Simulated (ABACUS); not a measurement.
# CaC2 (I4/mmm) in ABACUS: single point with r2SCAN

Aim: the single point of CaC2 with r2SCAN.

All numbers are computed with ABACUS 3.10.1; they aren't measurements. Logs are shortened: lines on timing, memory, paths and dates and some standing lists are left out, and cuts for length are marked.

### Step 1. The structure

Symmetry: I4/mmm, No. 139, tetragonal system. The conventional cell has a = 3.869 Å, b = 3.869 Å, c = 6.404 Å, α = 90.00°, β = 90.00°, γ = 90.00°. Ca (site symmetry 4/mmm) has 10 C at 2.58 to 2.81 Å as nearest neighbours. Around C (site symmetry 4mm) lie 1 C at 1.25 Å.

The cell comes from a database or a generator and needn't be the stable form of this composition.

### Step 2. Single point, r2SCAN

The input, INPUT:

```
INPUT_PARAMETERS
suffix              CaC2
calculation         scf
basis_type          pw
pseudo_dir          ./
symmetry            1
dft_functional      MGGA_X_R2SCAN+MGGA_C_R2SCAN
ecutwfc             95
pseudo_rcut         7
nspin               1
nbands              19
ks_solver           dav
smearing_method     fd
smearing_sigma      0.00367493
scf_thr             1e-08
scf_nmax            100
mixing_type         broyden
mixing_beta         0.7
cal_force           1
cal_stress          1
mixing_tau          1
out_chg             1
kpar                4
```

The input, STRU:

```
ATOMIC_SPECIES
Ca 40.0780 Ca_ONCV_PBE-1.2.upf
C 12.0110 C_ONCV_PBE-1.2.upf

LATTICE_CONSTANT
7.9585381171

LATTICE_VECTORS
-0.4592922145 0.4592922145 0.7603297465
0.4592922145 -0.4592922145 0.7603297465
0.4592922145 0.4592922145 -0.7603297465

ATOMIC_POSITIONS
Cartesian

Ca
0.0
1
0.0000000000 0.0000000000 0.0000000000 1 1 1

C
0.0
2
0.0000000000 0.0000000000 0.6114682525 1 1 1
0.0000000000 0.0000000000 0.9091912404 1 1 1
```

The input, KPT:

```
K_POINTS
0
Gamma
6 6 6 0 0 0
```

Potentials or basis: SG15 ONCV 1.2 PBE, plane waves.

On the command line:

```console
OMP_NUM_THREADS=1 mpirun -np 4 abacus > log
```

running log:

```text
ABACUS v3.10.1

               Atomic-orbital Based Ab-initio Computation at UStc

 ------------------------------------------------------------------------------------

 READING GENERAL INFORMATION
                           global_out_dir = OUT.CaC2/
                           global_in_card = INPUT
                               pseudo_dir = ./
                              orbital_dir =
                                    DSIZE = 4
                                    GSIZE = 1

 READING UNITCELL INFORMATION
                                    ntype = 2
                  lattice constant (Bohr) = 7.95854
              lattice constant (Angstrom) = 4.21148

 READING ATOM TYPE 1
                               atom label = Ca
                      L=0, number of zeta = 1
                      L=1, number of zeta = 1
                      L=2, number of zeta = 1
             number of atom for this type = 1

 READING ATOM TYPE 2
                               atom label = C
                      L=0, number of zeta = 1
                      L=1, number of zeta = 1
                      L=2, number of zeta = 1
             number of atom for this type = 2

                        TOTAL ATOM NUMBER = 3
CARTESIAN COORDINATES ( UNIT =       7.958538117100 Bohr ).
    atom                   x                   y                   z     mag                  vx                  vy                  vz
tauc_Ca1            0.0000000000        0.0000000000        0.0000000000  0.0000        0.0000000000        0.0000000000        0.0000000000
tauc_C1            0.0000000000        0.0000000000        0.6114682525  0.0000        0.0000000000        0.0000000000        0.0000000000
tauc_C2            0.0000000000        0.0000000000        0.9091912404  0.0000        0.0000000000        0.0000000000        0.0000000000

                          Volume (Bohr^3) = 323.4
                             Volume (A^3) = 47.9229

 Lattice vectors: (Cartesian coordinate: in unit of a_0)
            -0.459292           +0.459292            +0.76033
            +0.459292           -0.459292            +0.76033
            +0.459292           +0.459292            -0.76033
 Reciprocal vectors: (Cartesian coordinate: in unit of 2 pi/a_0)
                   +0            +1.08863           +0.657609
             +1.08863                  +0           +0.657609
             +1.08863            +1.08863                  +0
 The esolver type has been set to : ksdft_pw

                PAO radial cut off (Bohr) = 7

 Read in pseudopotential file is Ca_ONCV_PBE-1.2.upf
                     pseudopotential type = NC
          exchange-correlation functional = PBE
                 nonlocal core correction = 0
                        valence electrons = 10
                                     lmax = 2
                           number of zeta = 0
                     number of projectors = 6
                           L of projector = 0
                           L of projector = 0
                           L of projector = 1
                           L of projector = 1
                           L of projector = 2
                           L of projector = 2
 XC functional updated to : MGGA_X_R2SCAN+MGGA_C_R2SCAN
          exchange-correlation functional = MGGA_X_R2SCAN+MGGA_C_R2SCAN
                PAO radial cut off (Bohr) = 7

 Read in pseudopotential file is C_ONCV_PBE-1.2.upf
                     pseudopotential type = NC
          exchange-correlation functional = PBE
                 nonlocal core correction = 0
                        valence electrons = 4
                                     lmax = 1
                           number of zeta = 0
                     number of projectors = 4
                           L of projector = 0
                           L of projector = 0
                           L of projector = 1
                           L of projector = 1
 XC functional updated to : MGGA_X_R2SCAN+MGGA_C_R2SCAN
          exchange-correlation functional = MGGA_X_R2SCAN+MGGA_C_R2SCAN
     initial pseudo atomic orbital number = 0

 SETUP THE ELECTRONS NUMBER
            electron number of element Ca = 10
      total electron number of element Ca = 10
             electron number of element C = 4
       total electron number of element C = 8
            AUTOSET number of electrons:  = 18
                           occupied bands = 9
                                   NBANDS = 19
                                   NLOCAL = 27

%%%%%%%%%%%%%%%%%%%%%%%%%%%%%%%%%%%%%%%%%%%%%%%%%%%%%%%%%%%%%%%%%%%%%%%%%%%%%%%%%%%%%%%%%%%%%%%%%%%%%%%%%%
 Warning: the number of valence electrons in pseudopotential > 2 for Ca: [Ar] 4s2
 Pseudopotentials with additional electrons can yield (more) accurate outcomes, but may be less efficient.
 If you're confident that your chosen pseudopotential is appropriate, you can safely ignore this warning.
%%%%%%%%%%%%%%%%%%%%%%%%%%%%%%%%%%%%%%%%%%%%%%%%%%%%%%%%%%%%%%%%%%%%%%%%%%%%%%%%%%%%%%%%%%%%%%%%%%%%%%%%%%

 SETUP THE PLANE WAVE BASIS
 energy cutoff for charge/potential (unit:Ry) = 380
            fft grid for charge/potential = [ 50, 50, 50 ]
                        fft grid division = [ 1, 1, 1 ]
        big fft grid for charge/potential = [ 50, 50, 50 ]
                                     nbxx = 125000
                                     nrxx = 125000

 SETUP PLANE WAVES FOR CHARGE/POTENTIAL
                    number of plane waves = 40513
                         number of sticks = 1893

 PARALLEL PW FOR CHARGE/POTENTIAL
     PROC   COLUMNS(POT)             PW
        1           1893          40513
 --------------- sum -------------------
        1           1893          40513
                            number of |g| = 2411
                                  max |g| = 609.597
                                  min |g| = 0

----------- Double Check Mixing Parameters Begin ------------
mixing_type: broyden
mixing_beta: 0.7
mixing_gg0: 1
mixing_gg0_min: 0.1
mixing_ndim: 8
----------- Double Check Mixing Parameters End ------------

 LATTICE VECTORS: (CARTESIAN COORDINATE: IN UNIT OF A0)
            -0.459292           +0.459292            +0.76033
            +0.459292           -0.459292            +0.76033
            +0.459292           +0.459292            -0.76033
                       right hand lattice = 1
                                   NORM_A = 1
                                   NORM_B = 1
                                   NORM_C = 1
                           ALPHA (DEGREE) = 125.317
                           BETA  (DEGREE) = 125.317
                           GAMMA (DEGREE) = 81.0134

 The lattice vectors have been changed (STRU_SIMPLE.cif)

(for optimal symmetric configuration:)
                             BRAVAIS TYPE = 6
                     BRAVAIS LATTICE NAME = 06. Tetrogonal I (body-centered)
                                    ibrav = 6
                                    IBRAV = 6
                                  BRAVAIS = BODY CENTERED TETROGONAL CELL
                       LATTICE CONSTANT A = 0.918584
                                C/A RATIO = 1.65544
Original cell was already a primitive cell.
                        ROTATION MATRICES = 16
              PURE POINT GROUP OPERATIONS = 16
                   SPACE GROUP OPERATIONS = 16
                              POINT GROUP = D_4h
               POINT GROUP IN SPACE GROUP = D_4h

 SETUP K-POINTS
                                    nspin = 1
                   Input type of k points = Monkhorst-Pack(Gamma)
                                   nkstot = 216
                       right hand lattice = 1
(for reciprocal lattice: )
                             BRAVAIS TYPE = 6
                     BRAVAIS LATTICE NAME = 06. Tetrogonal I (body-centered)
                                    ibrav = 6
                       right hand lattice = 1
(for k-lattice: )
                             BRAVAIS TYPE = 6
                     BRAVAIS LATTICE NAME = 06. Tetrogonal I (body-centered)
                                    ibrav = 6
                       right hand lattice = 1
                        ROTATION MATRICES = 16
                               nkstot_ibz = 30
K-POINTS REDUCTION ACCORDING TO SYMMETRY
     IBZ    DIRECT_X    DIRECT_Y    DIRECT_Z  WEIGHT  ibz2bz
       1  0.00000000  0.00000000  0.00000000  0.0046       0
       2 -0.16666667  0.00000000  0.16666667  0.0370       1
       3 -0.33333333  0.00000000  0.33333333  0.0370       2
       4  0.50000000  0.00000000  0.50000000  0.0185       3
       5 -0.16666667 -0.16666667  0.33333333  0.0370       7
       6  0.33333333  0.16666667  0.50000000  0.0741       8
[... 22 lines left out ...]
      29  0.33333333  0.33333333 -0.33333333  0.0093     100
      30  0.50000000  0.50000000  0.50000000  0.0046     129

                               nkstot now = 30
[... K-POINTS DIRECT COORDINATES: 30 rows ...]

           k-point number in this process = 8
       minimum distributed K point number = 7
[... stars of the k points ...]

[... K-POINTS CARTESIAN COORDINATES: 8 rows ...]

[... K-POINTS DIRECT COORDINATES: 8 rows ...]

 SETUP PLANE WAVES FOR WAVE FUNCTIONS
     energy cutoff for wavefunc (unit:Ry) = 95
              fft grid for wave functions = [ 50, 50, 50 ]
                    number of plane waves = 6789
                         number of sticks = 573

 PARALLEL PW FOR WAVE FUNCTIONS
     PROC   COLUMNS(POT)             PW
        1            573           6789
 --------------- sum -------------------
        1            573           6789

 SETUP NONLOCAL PSEUDOPOTENTIALS IN PLANE WAVE BASIS
 Ca non-local projectors:
 projector 1 L=0
 projector 2 L=0
 projector 3 L=1
 projector 4 L=1
 projector 5 L=2
 projector 6 L=2
 C non-local projectors:
 projector 1 L=0
 projector 2 L=0
 projector 3 L=1
 projector 4 L=1
      TOTAL NUMBER OF NONLOCAL PROJECTORS = 34

 Init Non-Local PseudoPotential table :
 Init Non-Local-Pseudopotential done.

                                     npwx = 5079

 -------------------------------------------
 SELF-CONSISTENT
 -------------------------------------------
                                 init_chg = atomic

 PW ALGORITHM --------------- ION=   1  ELEC=   1--------------------------------

 Density error is 0.563676848131
                          Error Threshold = 0.01
----------------------------------------------------------
     Energy           Rydberg                 eV
----------------------------------------------------------
 E_KohnSham     -96.4406160072       -1312.1418963280
 E_Harris       -95.8656479088       -1304.3190540211
 E_Fermi        0.3202084196         4.3566590546
----------------------------------------------------------
[... 63 lines left out ...]
 Density error is 6.58656624365e-10
                          Error Threshold = 4.68597712827e-10
----------------------------------------------------------
     Energy           Rydberg                 eV
----------------------------------------------------------
 E_KohnSham     -96.6092068264       -1314.4356920997
 E_KS(sigma->0) -96.6092068264       -1314.4356920990
 E_Harris       -96.6092341307       -1314.4360635937
 E_band         -12.1199088770       -164.8998199681
 E_one_elec     -31.3776151312       -426.9143554357
 E_Hartree      21.2489840911        289.1072603499
 E_xc           -17.1594567423       -233.4663862792
 E_Ewald        -69.3211190439       -943.1622107334
 E_entropy(-TS) -0.0000000001        -0.0000000014
 E_descf        0.0000000000         0.0000000000
 E_exx          0.0000000000         0.0000000000
 E_Fermi        0.4096939686         5.5741724094
----------------------------------------------------------

 charge density convergence is achieved
 final etot is -1314.4356921 eV
 EFERMI = 5.5741724094 eV

 STATE ENERGY(eV) AND OCCUPATIONS    NSPIN == 1
 1/8 kpoint (Cartesian) = 0.0000 0.0000 0.0000 (5079 pws)
       1       -35.9820     0.00925926
       2       -15.9673     0.00925926
       3       -15.9673     0.00925926
       4       -15.8398     0.00925926
       5       -9.00056     0.00925926
       6        2.04393     0.00925926
[... 11 lines left out ...]
      18        16.4847        0.00000
      19        18.4929        0.00000
[... 88 lines left out ...]
       3       -15.9945       0.148148
       4       -15.8763       0.148148
       5       -8.62462       0.148148
       6       0.333598       0.148148
[... 11 lines left out ...]
      18        16.9195        0.00000
      19        18.7844        0.00000

[... levels at 2 further k points ...]

------------------------------------------------------------------------------------------
 TOTAL-FORCE (eV/Angstrom)
------------------------------------------------------------------------------------------
                       Ca1         0.0000000000         0.0000000000         0.0000000000
                        C1         0.0000000000         0.0000000000         0.1880209049
                        C2         0.0000000000         0.0000000000        -0.1880209049
------------------------------------------------------------------------------------------

----------------------------------------------------------------
 TOTAL-STRESS (KBAR)
----------------------------------------------------------------
        -1.9969857018         0.0000000000        -0.0000000000
         0.0000000000        -1.9969857018         0.0000000000
         0.0000000000         0.0000000000       -13.7488025974
----------------------------------------------------------------
 TOTAL-PRESSURE: -5.914258 KBAR

 --------------------------------------------
 !FINAL_ETOT_IS -1314.4356920997443012 eV
 --------------------------------------------
```

Run time: 42 s. Hardware: 4 MPI ranks of AMD EPYC 7R43 (Zen 3), shared host; peak memory 0.52 GiB.

What came out:

| Quantity | Value |
| --- | --- |
| Free energy | -1314.4357 eV |
| Pressure | -0.6 GPa |
| Largest force | 0.188 eV/Å |
| Band gap on the k mesh | 1.71 eV, indirect (least direct gap 2.77 eV) |

Forces in eV/Å, atoms in the order of the input:
```
Ca   0.000  0.000  0.000
C    0.000  0.000  0.188
C    0.000  0.000 -0.188
```

Caveat: the potentials were made for another functional, which shifts forces and pressure.
